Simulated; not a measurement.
## Charge transition levels of the H interstitial in BP, term by term

Computed with DFT PBE, scalar-relativistic, plane waves, PAW. Settings: 420 eV cutoff, 2×2×2 k-mesh, shifted by half a step, Gaussian smearing of 0.01 eV, collinear spin in charge 0 alone.

Host crystal, relaxed:

```cif
data_structure
_symmetry_space_group_name_H-M 'P 1'
_symmetry_Int_Tables_number 1
_cell_length_a 3.1997
_cell_length_b 3.1997
_cell_length_c 5.3056
_cell_angle_alpha 90.000
_cell_angle_beta 90.000
_cell_angle_gamma 120.000
_cell_volume 47.04
loop_
_atom_site_label
_atom_site_type_symbol
_atom_site_fract_x
_atom_site_fract_y
_atom_site_fract_z
_atom_site_occupancy
B1 B 0.66667 0.33333 0.50038 1
B2 B 0.33333 0.66667 0.00038 1
P1 P 0.66667 0.33333 0.87462 1
P2 P 0.33333 0.66667 0.37462 1
```

The H interstitial was set at (0.000, 0.000, 0.167) of the host cell, in a supercell of 48 sites (565 Å³), relaxed at fixed cell in each charge q. In charge +1 some atom moved by up to 1.5 Å, so the relaxed defect can differ in kind from the start: near the site, 3 B at 2.05 Å, 3 P at 2.15 Å, 3 P at 2.41 Å became 3 B at 1.87 Å, 3 P at 1.93 Å (charge +1). The host's Kohn–Sham gap is 1.08 eV and its static dielectric constant 9.2 (mean). For each charge: the supercell's free energy over the neutral one with q electrons exchanged at the valence band top, F(q) − F(0) + qE_v; the image-charge term; and the term that aligns the potential far from the defect with the host's.

| q | F(q) − F(0) + qE_v (eV) | image charge (eV) | alignment (eV) |
| --- | --- | --- | --- |
| +1 | 0.098 | 0.269 | -0.001 |
| 0 | 0.000 | 0.000 | 0.000 |
| -1 | 0.053 | 0.269 | -0.074 |

Task: Add the terms and find the levels between neighbouring charges, ε(q/q′) = [A(q′) − A(q)]/(q − q′), with and without the two corrections.

Result: A(q): 0.366 eV for +1, 0.000 eV for 0, 0.248 eV for -1.
```json
{"level": "(+1/0)", "corrected (eV over E_v)": "-0.37", "uncorrected (eV)": "-0.10"}
{"level": "(0/-1)", "corrected (eV over E_v)": "0.25", "uncorrected (eV)": "0.05"}
```

As a check, a point charge in a simple cubic cell of this volume has q²αe²/(2εL) = 0.268 q² eV (e² = 14.40 eV Å, α = 2.837, L = 8.26 Å); the shape of the real cell and the anisotropy of ε can change it somewhat. The term grows as q², so it pushes donor levels down and acceptor levels up.

Task: Which of these charges is lowest with the Fermi level at the valence band top, at mid-gap and at the conduction band bottom?

Result: The line A(q) + qE_F that lies lowest gives the charge: 0 at E_F = 0.00 eV, -1 at E_F = 0.54 eV, -1 at E_F = 1.08 eV. (+1/0) falls outside this Kohn–Sham gap, so the change of charge isn't reached within it; the real gap is usually wider and may hold a localised level, while a level that comes from a carrier in the host's bands only marks the band edge and moves with it. Charges beyond those computed could lie lower near the band edges.

Task: The neutral defect forms at 2.64 eV with atoms taken from and returned to the elements. What are the formation energies at those three Fermi levels, and what share of sites would hold the defect at 1200 K with E_F at mid-gap, if the host still stood at that temperature?

Result: E_f = E_f(0) + A(q) + qE_F = 2.64, 2.35, 1.81 eV. In the dilute limit the share is exp(−E_f/k_BT) = exp(−2.350/0.1034) = 1.4×10⁻¹⁰, leaving out degeneracy and vibrational entropy. This is the H-rich limit; a poorer supply of H, or a competing compound of it, raises E_f. The small cell and the narrow Kohn–Sham gap leave errors of tenths of an eV or more, which change the share by orders of magnitude.

Timing: 7 of the runs behind this (inputs of 2 to 49 atoms) needed 0.82 s to 2 min of wall time each (median 6.1 s), on 1 to 8 threads of Arm Neoverse V1 (where recorded). Among them: PBE single point (48 atoms), 6.1 s on 4 threads; PBE relaxation (3 runs, 49 atoms), 48 s to 2 min each on 4 threads. Launch command of the longest: `dft run input.yaml --threads 4 --pin off --max-ram 6144MiB --backend cpu --events-out ev --progress --plain --runs-dir out`. The times give a sense of scale, and aren't a controlled comparison. Some machines were shared, so the times are rough. The program was a development build.
